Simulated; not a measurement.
**Bands of LaB$_{2}$Ir$_{3}$**

```
La B Ir
1.0
     5.54300    0.00000    0.00000
    -2.77150    4.80038    0.00000
     0.00000    0.00000    3.11600
La B Ir
1 2 3
Cartesian
  0.0000 0.0000 0.0000
  0.0000 3.2003 0.0000
  2.7715 1.6001 0.0000
  2.7715 0.0000 1.5580
  1.3858 2.4002 1.5580
  -1.3858 2.4002 1.5580
```

Atoms are numbered in the order listed.

The cell is COD entry 1510723, as deposited and not checked against the literature; nothing was relaxed.

Spin–orbit coupling is left out, though it moves levels of the heavy atoms by tenths of an eV or more.

These are results of DFT, PBE, all-electron LAPW, scalar-relativistic, not measurements.

The runs use a Γ-centred 7×7×10 k mesh, Fermi–Dirac smearing of 0.05 eV, basis error target 1 meV/atom, no spin polarisation.

Points in fractions of the reciprocal vectors of this cell: Γ (0, 0, 0), M (0.5, 0, 0), K (0.333, 0.333, 0), A (0, 0, 0.5), L (0.5, 0, 0.5), H (0.333, 0.333, 0.5). The path joins them by straight lines in the order Γ–M–K–Γ–A–L–H–A–L; legs that retrace an earlier one aren't tabulated. Energies are in eV from the Fermi level.

Question: Metal or insulator at this level of theory?

Answer: No gap opens: metallic or semimetallic.

Question: Tabulate bands 79 to 84, counted from the lowest band of the run, along the path.

Answer: 
| k (1/Å) | point | band 79 | band 80 | band 81 | band 82 | band 83 | band 84 |
| --- | --- | --- | --- | --- | --- | --- | --- |
| 0.00 | Γ | -0.71 | -0.65 | -0.65 | 0.64 | 0.68 | 1.12 |
| 0.16 |  | -1.01 | -0.87 | -0.77 | 0.58 | 1.27 | 1.28 |
| 0.33 |  | -1.41 | -1.24 | -0.86 | 0.35 | 1.56 | 1.96 |
| 0.49 |  | -1.59 | -1.52 | -0.89 | 0.17 | 1.63 | 1.89 |
| 0.65 | M | -1.98 | -1.44 | -0.89 | 0.11 | 1.56 | 2.02 |
| 0.75 |  | -1.95 | -1.43 | -0.96 | 0.12 | 1.57 | 2.07 |
| 0.84 |  | -1.88 | -1.36 | -1.13 | 0.14 | 1.58 | 1.89 |
| 0.94 |  | -1.76 | -1.37 | -1.26 | 0.16 | 1.60 | 1.71 |
| 1.03 | K | -1.65 | -1.62 | -1.21 | 0.16 | 1.62 | 1.62 |
| 1.22 |  | -1.38 | -1.37 | -1.34 | 0.17 | 1.66 | 1.76 |
| 1.41 |  | -1.54 | -1.18 | -1.03 | 0.29 | 1.64 | 1.95 |
| 1.60 |  | -1.06 | -0.93 | -0.80 | 0.55 | 1.33 | 1.43 |
| 1.79 | Γ | -0.71 | -0.65 | -0.65 | 0.64 | 0.68 | 1.12 |
| 2.04 |  | -0.94 | 0.16 | 0.16 | 0.33 | 1.13 | 1.29 |
| 2.29 |  | -1.43 | -0.23 | 0.04 | 0.04 | 1.15 | 1.87 |
| 2.54 |  | -1.51 | -0.87 | -0.87 | -0.51 | 0.92 | 0.92 |
| 2.80 | A | -1.44 | -1.32 | -1.32 | -0.54 | 0.18 | 0.18 |
| 2.96 |  | -1.59 | -0.90 | -0.71 | -0.33 | 0.15 | 0.16 |
| 3.12 |  | -1.00 | -0.86 | -0.54 | 0.08 | 0.15 | 0.66 |
| 3.29 |  | -1.21 | -0.56 | -0.45 | -0.02 | 0.15 | 1.56 |
| 3.45 | L | -1.25 | -0.41 | -0.39 | -0.07 | 0.16 | 1.82 |
| 3.55 |  | -1.29 | -0.40 | -0.35 | -0.10 | 0.12 | 1.61 |
| 3.64 |  | -1.38 | -0.37 | -0.28 | -0.18 | -0.01 | 1.40 |
| 3.73 |  | -1.44 | -0.33 | -0.30 | -0.21 | -0.18 | 1.30 |
| 3.83 | H | -1.52 | -0.36 | -0.27 | -0.27 | -0.18 | 1.28 |
| 4.02 |  | -1.27 | -0.42 | -0.33 | -0.16 | -0.14 | 1.22 |
| 4.21 |  | -0.81 | -0.72 | -0.53 | 0.01 | 0.03 | 0.73 |
| 4.40 |  | -1.49 | -0.78 | -0.69 | -0.26 | 0.14 | 0.17 |
| 4.58 | A | -1.44 | -1.32 | -1.32 | -0.54 | 0.18 | 0.18 |

Run time: the run behind this (6 atoms in its input) took 72 s of wall time on 2 threads (processor not recorded). The program was a development build.
